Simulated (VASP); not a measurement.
Something may be wrong with this VASP 6.6.1 calculation of BAs.

Contents of INCAR:

```
PREC = Accurate
ENCUT = 520
EDIFF = 1E-7
ISMEAR = 0
SIGMA = 0.05
LREAL = F
LASPH = T
NELM = 96
ALGO = None
ISIF = 2
LWAVE = F
LCHARG = F
GGA = PE
LHFCALC = T
AEXX = 1.0
ALDAC = 0.0
AGGAC = 0.0
PRECFOCK = Fast
NBANDS = 11
```

Contents of KPOINTS:

```
Automatic mesh
0
Gamma
  5 5 5
```

File POSCAR:

```
BAs
1.0
    0.0000000000      2.3885000000      2.3885000000
    2.3885000000      0.0000000000      2.3885000000
    2.3885000000      2.3885000000      0.0000000000
As B
1 1
Cartesian
    3.6004607275      3.7937477015      3.3986969670
    0.0723834925      0.0506600850     -0.2078544355
```

KPOINTS_OPT

```
path GXWKGLUWLK,UX
8
line-mode
reciprocal
 0.0000000000  0.0000000000  0.0000000000  G
 0.5000000000  0.0000000000  0.5000000000  X

 0.5000000000  0.0000000000  0.5000000000  X
 0.5000000000  0.2500000000  0.7500000000  W

 0.5000000000  0.2500000000  0.7500000000  W
 0.3750000000  0.3750000000  0.7500000000  K

 0.3750000000  0.3750000000  0.7500000000  K
 0.0000000000  0.0000000000  0.0000000000  G

 0.0000000000  0.0000000000  0.0000000000  G
 0.5000000000  0.5000000000  0.5000000000  L

 0.5000000000  0.5000000000  0.5000000000  L
 0.6250000000  0.2500000000  0.6250000000  U

 0.6250000000  0.2500000000  0.6250000000  U
 0.5000000000  0.2500000000  0.7500000000  W

 0.5000000000  0.2500000000  0.7500000000  W
 0.5000000000  0.5000000000  0.5000000000  L

 0.5000000000  0.5000000000  0.5000000000  L
 0.3750000000  0.3750000000  0.7500000000  K

 0.6250000000  0.2500000000  0.6250000000  U
 0.5000000000  0.0000000000  0.5000000000  X
```

Potentials or basis: VASP PAW PBE potentials, release 64 (As, B).

Launch:

```console
$ cat potpaw_PBE.64/As/POTCAR potpaw_PBE.64/B/POTCAR > POTCAR
$ mpirun -np 1 vasp_std > vasp.out
```

OUTCAR:

```text
PREC = Accurate
   ENCUT = 520
   EDIFF = 1E-7
   ISMEAR = 0
   LREAL = F
   LASPH = T
   NELM = 96
   ISIF = 2
   GGA = PE
   LHFCALC = T
   AEXX = 1.0
   PRECFOCK = Fast

 ion  position               nearest neighbor table
   1  0.752  0.671  0.836-   2 1.96   2 2.00   2 2.12   2 2.21
   2  0.952  0.961  0.069-   1 1.96   1 2.00   1 2.12   1 2.21

[... 789 lines left out ...]

  FORCE on cell =-STRESS in cart. coord.  units (eV):
  Direction    XX          YY          ZZ          XY          YZ          ZX
  --------------------------------------------------------------------------------------
  -------------------------------------------------------------------------------------
  Total      359.6250452    357.5315265    361.8292576      3.4779817     -3.2046131     12.3240027
  in kB    21142.4240619  21019.3456995  21272.0101221    204.4711956   -188.3998087    724.5304373
  external PRESSURE =   21144.5932945 kB  Pullay stress =       0.0000000 kB

 VOLUME and BASIS-vectors are now :
 -----------------------------------------------------------------------------
  energy-cutoff  :      520.00
  volume of cell :       27.25
      direct lattice vectors                 reciprocal lattice vectors
     0.000000000  2.388500000  2.388500000    -0.209336404  0.209336404  0.209336404
     2.388500000  0.000000000  2.388500000     0.209336404 -0.209336404  0.209336404
     2.388500000  2.388500000  0.000000000     0.209336404  0.209336404 -0.209336404

 POSITION                                       TOTAL-FORCE (eV/Angst)
 -----------------------------------------------------------------------------------
      3.60046      3.79375      3.39870        -1.551725     -6.364019      8.646198
      2.46088      2.43916      4.56915         1.551725      6.364019     -8.646198
 -----------------------------------------------------------------------------------
    total drift:                                6.219090      4.218039    -19.077922

  FREE ENERGIE OF THE ION-ELECTRON SYSTEM (eV)
  ---------------------------------------------------
  free  energy   TOTEN  =        85.5589868462 eV

  energy  without entropy=       85.5595960910  energy(sigma->0) =       85.55929147
```

On the terminal:

```text
POSCAR found type information on POSCAR AsB
[... 70 lines left out ...]

 Start KPOINTS_OPT (optional k-point list driver)
k-point batch [1-63\80]
```

Question: What happened, and what is wrong with the input?

Answer: The run was cut off at its time limit. The input holds a flaw that was put in on purpose: no self-consistency without orbitals (ALGO = None).

The HF band structure behind this (2 atoms in its input) was stopped at its time limit after 6 min of wall time on one MPI rank of AMD EPYC 9R45 (Zen 5). The host was shared, so the time is rough.
